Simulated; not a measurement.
**Calculated electric field gradients for Li₁₆Nb₂N₈O**

The cell is a Materials Project structure (computed, not necessarily an observed phase).

Space group R-3:H (No. 148); a = 6.0065, c = 25.5586 Å, γ = 120.00°.

| site | Wyckoff | site symmetry | x | y | z |
| --- | --- | --- | --- | --- | --- |
| Li1 | 6c | 3. | 0.0000 | 0.0000 | 0.4172 |
| Li3 | 6c | 3. | 0.0000 | 0.0000 | 0.0777 |
| Li5 | 18f | 1 | 0.6986 | 0.6738 | 0.3571 |
| Li11 | 18f | 1 | 0.9459 | 0.6435 | 0.4751 |
| Nb | 6c | 3. | 0.0000 | 0.0000 | 0.7506 |
| N19 | 6c | 3. | 0.0000 | 0.0000 | 0.6733 |
| N21 | 18f | 1 | 0.0218 | 0.3539 | 0.4421 |
| O | 3a | -3. | 0.0000 | 0.0000 | 0.0000 |

One atom of each set is listed; the run and its k-mesh use a cell of 27 atoms with edges of 9.20, 9.20, 9.20 Å.

All values are calculated (DFT, PBE, plane waves and PAW, scalar-relativistic, 420 eV cutoff, Γ-centred 5×5×5 k-points, Fermi–Dirac smearing 0.02 eV), not measured.

V_zz is the principal component of the electric field gradient with the largest magnitude, η = (V_xx − V_yy)/V_zz and C_Q = eQV_zz/h.

6Li: I = 1, Q = -0.8080 mb; ⁹³Nb: I = 9/2, Q = -320.0 mb; 14N: I = 1, Q = 20.44 mb; ¹⁷O: I = 5/2, Q = -25.58 mb. Quadrupole moments are those of Pyykkö's year-2017 table.

| site | atoms | first shell | V_zz (10²¹ V/m²) | η | C_Q (MHz) |
| --- | --- | --- | --- | --- | --- |
| Li1 | 2 | 4 N at 2.16–2.31 Å; also 6 Li at 2.43–2.49 Å | 0.10 | 0.00 | -0.002 |
| Li3 | 2 | 1 O at 1.99 Å, 3 N at 2.22 Å; also 6 Li at 2.39–2.42 Å | -0.060 | 0.00 | 0.001 |
| Li5 | 6 | 3 N at 2.04–2.22 Å, 1 O at 2.05 Å; also 5 Li at 2.30–2.46 Å | -0.12 | 0.79 | 0.002 |
| Li11 | 6 | 4 N at 2.06–2.34 Å; also 5 Li at 2.37–2.49 Å | 0.15 | 0.87 | -0.003 |
| Nb | 2 | 4 N at 1.98 Å | 1.06 | 0.00 | -8.17 |
| N19 | 2 | 1 Nb at 1.98 Å, 7 Li at 2.04–2.31 Å | -1.26 | 0.00 | -0.621 |
| N21 | 6 | 1 Nb at 1.98 Å, 7 Li at 2.06–2.34 Å | -1.91 | 0.34 | -0.946 |
| O | 1 | 8 Li at 1.99–2.05 Å | -0.81 | 0.00 | 0.502 |

An axis of threefold or higher order runs through Li1, Li3, Nb, N19 and O, so V_zz lies along it and η is zero. At N21 V_zz points along its one bond to Nb (within 3°).

The largest force is 0.3 eV/Å, so the atoms aren't at the calculated equilibrium and relaxing them would move these values. Without spin–orbit coupling (the program notes it for Nb) the gradients can shift by some per cent, and by up to a factor of two, as the program warns. With these PAW files V_zz is typically within 2 to 3 % of all-electron values, but misses above 10 % occur on Li.

Hardware: 1 thread of Arm Neoverse V1 (aarch64; 8 cores open to the job, memory cap 2.5 GiB, no GPU), a shared host with a load of 0.4 a core. Wall time 58 s, CPU time 58 s, peak memory 0.8 GiB.
